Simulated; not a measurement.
**TiSe2 under changes of volume**

One of the cells (21.671 Å³/atom); the others are scaled copies at fixed shape and fractional positions:

```
Se Ti
1.0
     3.53600    0.00000    0.00000
    -1.76800    3.06227    0.00000
     0.00000    0.00000    6.00400
Se Ti
2 1
Cartesian
  1.7680 1.0208 4.4718
  0.0000 2.0415 1.5322
  0.0000 0.0000 0.0000
```

- Program: an electronic-structure code
- Functional: LDA
- Potentials or basis: all-electron LAPW, scalar-relativistic
- Cutoff: 248 eV (chosen from the basis error)
- Basis error allowed: 0.002 eV/atom
- k mesh: 9 × 9 × 5
- Occupations: fermi-dirac, width 0.05 eV
- Spin: no spin polarisation

```csv
volume (Å³/atom),energy over the lowest point (meV/atom),pressure (GPa),largest force (eV/Å)
20.371,0.00,0.5,0.358
20.804,1.34,-1.4,0.129
21.237,7.67,-3.2,0.083
21.671,18.53,-4.8,0.280
22.104,33.44,-6.2,0.464
22.538,51.95,-7.4,0.635
22.971,?,?,?
```

**Question.** What does the run at 22.971 Å³/atom give?

**Answer.** Energy over the lowest point 73.70 meV/atom; pressure -8.6 GPa; largest force 0.793 eV/Å.

Worked out: A Birch-Murnaghan fit of order 3 (a polynomial in V^(-2/3)) to the other rows has its minimum at 20.48 Å³/atom with B0 = V·E''(V) = 95 GPa and B' = 4.2 at fixed shape and positions, which overstates the stiffness. It gives 73.68 meV/atom at 22.971 Å³/atom, against the run's 73.70, and -dE/dV = -8.6 GPa, against -8.6.

Energies are extrapolated to zero smearing.

Run times: 7 timed runs behind this (LDA single point; inputs of 3 atoms) took 3.6 to 4 s of wall time each (median 3.8 s), on 2 threads of AMD EPYC 9R45 (Zen 5). Launch command: `dft run input.yaml --threads 2 --pin off --max-ram 6144MiB --backend cpu --events-out ev --progress --plain --runs-dir out`. The hosts were shared, and the program was a development build.
